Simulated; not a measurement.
The system is HgTe.

```xyz
2
Lattice="-3.0456 3.0456 1.5594 3.0456 -3.0456 1.5594 3.0456 3.0456 -1.5594" Properties=species:S:1:pos:R:3 pbc="T T T"
Hg    0.0000    3.0456    0.7797
Te    0.0000    0.0000    0.0000
```

Measurements of this composition are mostly on another form, of space group No. 216.

| Property | Result |
| --- | --- |
| Program | unnamed code |
| Task | single point |
| Functional | PBEsol |
| Potentials or basis | all-electron LAPW, scalar-relativistic |
| Cutoff | 207 eV (chosen from the basis error) |
| Basis error allowed | 0.001 eV/atom |
| k mesh | 10 × 10 × 10 |
| Occupations | fermi-dirac, width 0.05 eV |
| Spin | no spin polarisation |

On this cell: pressure -3.3 GPa; largest force under 0.003 eV/Å; band gap on the k mesh none (metal or under the smearing width).

The same run follows on a disturbed copy (atoms moved at random, drawn with an rms of 0.05 Å):

```xyz
2
Lattice="-3.0456 3.0456 1.5594 3.0456 -3.0456 1.5594 3.0456 3.0456 -1.5594" Properties=species:S:1:pos:R:3 pbc="T T T"
Hg   -0.0001    3.0719    0.7932
Te    0.0005   -0.0112   -0.0097
```

Problem. What does the disturbed cell give?

Solution. The energy (extrapolated to zero smearing) moves by +0.4 meV/atom; pressure -3.3 GPa; largest force 0.038 eV/Å; band gap on the k mesh none (metal or under the smearing width).

Forces on the atoms (eV/Å):
```
Hg   0.001 -0.038 -0.003
Te  -0.001  0.038  0.003
```

Stress tensor (GPa, compression positive):
```
-4.77  0.00  0.00
 0.00 -4.66 -0.01
 0.00 -0.01 -0.46
```

Of two timed runs behind this (PBEsol single point; inputs of 2 atoms), the shorter took 55 s of wall time and the longer 4.2 min, on one thread of Arm Neoverse V2. Launch command: `dft run input.yaml --threads 1 --pin off --max-ram 3072MiB --backend cpu --events-out ev --progress --plain --runs-dir out`. The hosts were shared, so the times are rough. The program was a development build.
